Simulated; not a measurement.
# Calculated with an electronic-structure code: MnSbSe₂I, settings compared

Run with:

```bash
dft run input.yaml --threads 1 --pin off --max-ram 2560MiB --backend cpu --events-out ev --progress --plain --runs-dir out
```

input.yaml:

```yaml
crystal:
  lattice:
    - [0.0, 4.015306, 0.0]
    - [6.625519, -2.007653, 0.0]
    - [0.222827, 0.0, -10.050971]
  atoms:
    - { symbol: I, position: [0.36336, 0.72672, 0.9229] }
    - { symbol: I, position: [0.63664, 0.27328, 0.0771] }
    - { symbol: Sb, position: [0.29385, 0.5877, 0.31524] }
    - { symbol: Sb, position: [0.70615, 0.4123, 0.68476] }
    - { symbol: Se, position: [0.07442, 0.14884, 0.74199] }
    - { symbol: Se, position: [0.92558, 0.85116, 0.25801] }
    - { symbol: Se, position: [0.3611, 0.7222, 0.55477] }
    - { symbol: Se, position: [0.6389, 0.2778, 0.44523] }
    - { symbol: Mn, position: [0.0, 0.0, 0.5] }
    - { symbol: Mn, position: [0.0, 0.0, 0.0] }
  symmetry: { tolerance: 0.0003 }
kpoints:
  mp_grid: { grid: [5, 5, 2], shift: [0, 0, 0] }
magnetization:
  spin_polarized: false
scf:
  occupations: { method: fermi_dirac }
hamiltonian:
  pseudopotentials: { kind: paw }
  xc: pbe
basis:
  ecutwfc: 420
output:
  forces: true
  stress: true
  eigenvalues: true
  write_density: true
  write_potential: true
  elf: true
  volumetric_format: npy
```

Origin of the cell: a database entry, scaled a little.

The smearing width isn't typed, so it takes its default of 0.1 eV.

Output of this run (shortened):

```
SCF iter   1: F=—  HF=-57668.024260 eV  Δρ=5.02e-3  dr2=3.11e-2  defer=15
SCF iter   2: F=—  HF=-57668.036208 eV  Δρ=9.19e-3  dr2=6.56e-2  defer=17
SCF iter   3: F=—  HF=-57668.028704 eV  Δρ=6.34e-3  dr2=3.30e-2  defer=17
SCF iter   4: F=—  HF=-57668.023194 eV  Δρ=2.25e-3  dr2=5.78e-3  defer=17
SCF iter   5: F=—  HF=-57668.022471 eV  Δρ=7.34e-4  dr2=1.60e-3  defer=17
[… 2 lines left out …]
SCF iter   8: F=—  HF=-57668.022516 eV  Δρ=3.07e-5  dr2=1.41e-6  defer=17
SCF iter   9: F=—  HF=-57668.022518 eV  Δρ=1.99e-5  dr2=7.57e-7  defer=17
SCF iter  10: F=—  HF=-57668.022518 eV  Δρ=1.10e-5  dr2=3.96e-7  defer=17
SCF iter  11: F=—  HF=-57668.022518 eV  Δρ=5.36e-6  dr2=1.12e-7  defer=17
SCF iter  12: F=-57668.022518 eV  HF=-57668.022518 eV  Δρ=2.16e-6  dr2=8.50e-9
SCF 1 converged in 12 iterations: F = -57668.022518 eV  dr2 = 8.50e-9
SCF converged after 12 iterations
Free energy (F): -57668.022518 eV
Harris-Foulkes:  -57668.022518 eV  (|F-HF|=2.14e-9)
Internal energy: -57667.500100 eV  (E = F + TS)
E sigma→0 (E₀):  -57667.761309 eV
Entropy (-TS):   -0.522417 eV (-52.242 meV/atom)
Fermi energy:    9.139050 eV
--- Per-component energies (eV) ---
  E_band       = -3202.457538
  E_kinetic    = 1866.515075
  E_local      = -22119.904427  (includes V_loc(G=0)·N_el)
  E_nonlocal   = -1345.236400
  E_hartree    = 10537.268796
  E_xc         = -1169.200769
  E_vxc        = -1122.639134  (∫ρ·V_xc dr)
  E_paw        = -29035.121180  (= ΣΔE_a)
  E_vpaw       = -1555.722001  (= ΣTr[D̂ρ^β])
  E_aug_tail   = -0.002377  (compensation charges beyond the density's cutoff)
  E_ewald      = -16401.818817
  E_smearing   = -0.522417  (= −TS)
  Σ components = -57668.022518   (vs F -57668.022518, Δ=0.00e0)
--- Forces (eV/Å), atoms counted from 1 ---
  atom   1  I      1.134954    -0.000000    -0.623152
  atom   2  I     -1.134954     0.000000     0.623152
  atom   3  Sb    -0.484012     0.000000     0.517219
[… 2 lines left out …]
  atom   6  Se     0.984794    -0.000000     0.041434
  atom   7  Se     1.425214    -0.000000     0.076664
  atom   8  Se    -1.425214     0.000000    -0.076664
  atom   9  Mn     0.000000    -0.000000     0.000000
  atom  10  Mn     0.000000     0.000000     0.000000
  max |Σ_I F_I| component: 0.0 eV/Å
--- Stress (GPa, compression-positive) ---
       -3.302675       0.000000      -0.115861
        0.000000      -3.753974      -0.000000
       -0.115862      -0.000000      -4.139423
  P = ⅓ Tr σ = -3.7320 GPa (-37.320 kbar)
```

The same input was run again with these changes:

1. `scf.occupations.width` default → 0.01; `scf.mixing.preconditioner` default → kerker_dos
2. `total_charge` default → 1
3. `scf.algorithm` default → direct_min; `basis.ecutwfc` 420 → "500 eV"
4. `basis.ecutwfc` 420 → "40 Ry/bohr"; `scf.max_iter` default → 80

```tsv
run	end	SCF iterations	P (GPa)	max force component (eV/Å)	moment (μB)	ΔE(σ→0) (meV/atom)
base	converged	12	-3.73	1.425	–	0
1	converged	43	-4.02	1.411	–	7.53
2	converged	15	–	1.487	–	–
3	converged	6	-3.73	1.425	–	-0.80
4	input refused	0	–	–	–	–
```

Energies are compared only where functional, datasets, charge and starting cell are the same.

Caveats of the base run: no spin polarisation, so a magnetic state may lie lower; no spin-orbit coupling, though heavy elements are present; the k mesh is coarse if the cell is a metal.

Run 2: charged cell with a uniform background, whose pressure depends on convention.

The base run ran for 43 s on 1 thread of Arm Neoverse V2, on a shared host, peak memory 0.73 GiB, from the program's own first density.
